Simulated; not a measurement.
## BAsO4 under changes of volume

One of the cells (11.255 Å³/atom); the others are scaled copies at fixed shape and fractional positions:

```
As O B
1.0
    -2.22900    2.22900    3.39800
     2.22900   -2.22900    3.39800
     2.22900    2.22900   -3.39800
As O B
1 4 1
Direct
  0.00000 0.00000 0.00000
  0.02000 0.60000 0.90000
  0.88000 0.98000 0.58000
  0.70000 0.12000 0.10000
  0.40000 0.30000 0.42000
  0.75000 0.25000 0.50000
```

| Item | Value |
| --- | --- |
| Program | unnamed code |
| Functional | PBE |
| Potentials or basis | built-in PAW |
| Cutoff | 420 eV (not typed: the program's choice for these potentials) |
| k mesh | 8 × 8 × 8 |
| Occupations | fermi-dirac, width 0.05 eV |
| Spin | no spin polarisation |

| volume (Å³/atom) | energy over the lowest point (meV/atom) | pressure (GPa) | gap on the mesh (eV) | largest force (eV/Å) |
| --- | --- | --- | --- | --- |
| 10.580 | 90.11 | 24.8 | 5.82 | 2.756 |
| 10.805 | 59.18 | 19.3 | 5.62 | 2.425 |
| 11.030 | 35.49 | 14.5 | 5.42 | 2.143 |
| 11.255 | 18.33 | 10.0 | 5.22 | 1.911 |
| 11.480 | 7.07 | 6.1 | 5.03 | 1.730 |
| 11.705 | ? | ? | ? | ? |
| 11.930 | 0.00 | -0.8 | 4.67 | 1.519 |

**Question.** What does the run at 11.705 Å³/atom give?

**Answer.** Energy over the lowest point 1.16 meV/atom; pressure 2.5 GPa; gap on the mesh 4.85 eV; largest force 1.600 eV/Å.

Worked out: A Birch-Murnaghan fit of order 3 (a polynomial in V^(-2/3)) to the other rows has its minimum at 11.87 Å³/atom with B0 = V·E''(V) = 168 GPa and B' = 4.3 at fixed shape and positions, which overstates the stiffness. It gives 1.13 meV/atom at 11.705 Å³/atom, against the run's 1.16, and -dE/dV = 2.5 GPa, against 2.5. A straight line through the other rows of the gap, of slope -9.61 eV per unit of ln V, gives 4.85 eV, against the run's 4.85.

Energies are extrapolated to zero smearing.

Caveats: forces of over 1 eV/Å show positions far from the minimum, so gaps and moduli don't describe the material at rest.

A mesh can miss the band edges. Spin-orbit coupling on As is left out.

Time and hardware: 7 timed runs behind this (PBE single point; inputs of 6 atoms) needed 5 to 7.2 s of wall time each (median 5.7 s), on 2 threads of Arm Neoverse V2. Launch command: `dft run input.yaml --threads 2 --pin off --max-ram 5120MiB --backend cpu --events-out ev --progress --plain --runs-dir out`. The hosts were shared with other jobs. The program was a development build.
